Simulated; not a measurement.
## Ba2Ti6O13: Coordination and ⁴⁹Ti quadrupole coupling

Cell: a computed structure from the Materials Project (it need not be an observed phase), taken as it stands.

Space group C2/m (No. 12); a = 15.0395, b = 3.9636, c = 9.1064 Å, β = 98.11°.

```
site  Wyckoff  site symmetry       x       y       z
  Ba       4i              m  0.9478  0.0000  0.2208
 Ti3       4i              m  0.3306  0.0000  0.5563
 Ti5       4i              m  0.7478  0.0000  0.7766
 Ti7       4i              m  0.3785  0.0000  0.8999
  O9       2b            2/m  0.5000  0.0000  0.0000
 O10       4i              m  0.5715  0.0000  0.3020
 O12       4i              m  0.6311  0.0000  0.6221
 O14       4i              m  0.6736  0.0000  0.9204
 O16       4i              m  0.8008  0.0000  0.5693
 O17       4i              m  0.1265  0.0000  0.1111
 O19       4i              m  0.7410  0.0000  0.2465
```

One atom of each set is listed; the run and its k-mesh use a cell of 21 atoms with edges of 7.78, 7.78, 9.11 Å.

Computed with an electronic-structure code: DFT, PBE, plane waves and PAW (field gradients read without the response of the frozen cores, which leaves them typically 4 to 6 % off), scalar-relativistic, 420 eV cutoff, Γ-centred 8×8×4 k-points, Fermi–Dirac smearing 0.05 eV.

Q(⁴⁹Ti) = 247.0 mb.

Problem. Rank these Ti sites by |C_Q|, smallest first.
A. Ti3: 6 O at 1.80–2.22 Å
B. Ti7: 6 O at 1.91–2.08 Å
C. Ti5: 6 O at 1.84–2.15 Å

Solution. B (8.02 MHz, η = 0.93), C (11.9 MHz, η = 0.27), A (36.7 MHz, η = 0.32).

The run finds no gap above 0.1 eV (a metal, or nearly one), so the gradients can move by 10 % or more with the k-mesh. Semilocal functionals can leave a metal where correlation in the d or f shell opens a gap in the real compound, and that would change the values at and beside Ti.

Timing: the run behind this (21 atoms in its input) took 2.3 min of wall time on one thread of Intel Xeon 6975P-C (Granite Rapids), with a peak memory of 1.6 GiB. Launch command: `dft run input.yaml --threads 1 --pin off --max-ram 3072MiB --backend cpu --events-out ev --progress --plain --runs-dir out`. The host was shared, so the time is rough. The program was a development build.
